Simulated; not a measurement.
Crystal: In2Au.

```
Au In
1.0
     0.00000    3.25100    3.25100
     3.25100    0.00000    3.25100
     3.25100    3.25100    0.00000
Au In
1 2
Cartesian
  0.0000 0.0000 0.0000
  4.8765 4.8765 4.8765
  1.6255 1.6255 1.6255
```

```yaml
Program: an electronic-structure code
Task: relaxation of cell and atoms
Functional: RPBE
Dispersion: D3(BJ)
Potentials_or_basis: built-in PAW
Cutoff: "420 eV (not typed: the program's choice for these potentials)"
k_mesh: 7 × 7 × 7
Occupations: fermi-dirac, width 0.05 eV
Spin: no spin polarisation
```

At the start: volume 22.91 Å³/atom.

Where does the relaxation end?

It ends after 5 steps and the volume is 20.17 Å³/atom (-11.9 %); space group Fm-3m (No. 225, to 0.05 Å).

Step by step:
| step | energy change (eV) | largest force (eV/Å) | volume (Å³) |
| --- | --- | --- | --- |
| 1 | 0.0000 | 0.0000 | 68.72 |
| 2 | -0.3346 | 0.0000 | 59.15 |
| 3 | -0.3453 | 0.0000 | 61.04 |
| 4 | -0.3475 | 0.0000 | 60.52 |
| 5 | -0.3433 | 0.0000 | 60.52 |

Final structure:
```xyz
3
Lattice="0.0000 3.1162 3.1162 3.1162 0.0000 3.1162 3.1162 3.1162 0.0000" Properties=species:S:1:pos:R:3 pbc="T T T"
Au    0.0000    0.0000    0.0000
In    4.6743    4.6743    4.6743
In    1.5581    1.5581    1.5581
```

Caveat: the plane-wave basis is chosen anew once the cell has moved, so the energies of steps on either side of that aren't comparable; the volume moved by -12 % from the deposited cell, more than functionals usually miss; pairwise dispersion overbinds metals, which lowers pressure and volume; the PAW data sets come from PBE, with cores solved anew for the run's functional, which leaves a small shift of forces and pressure.

Cost: the RPBE+D3(BJ) cell relaxation behind this (3 atoms in its input) took 5.5 s of wall time on 2 threads of Arm Neoverse V2, with a peak memory of 0.37 GiB. Command: `dft run input.yaml --threads 2 --pin off --max-ram 5632MiB --backend cpu --events-out ev --progress --plain --runs-dir out`. The host was shared, and the program was a development build.
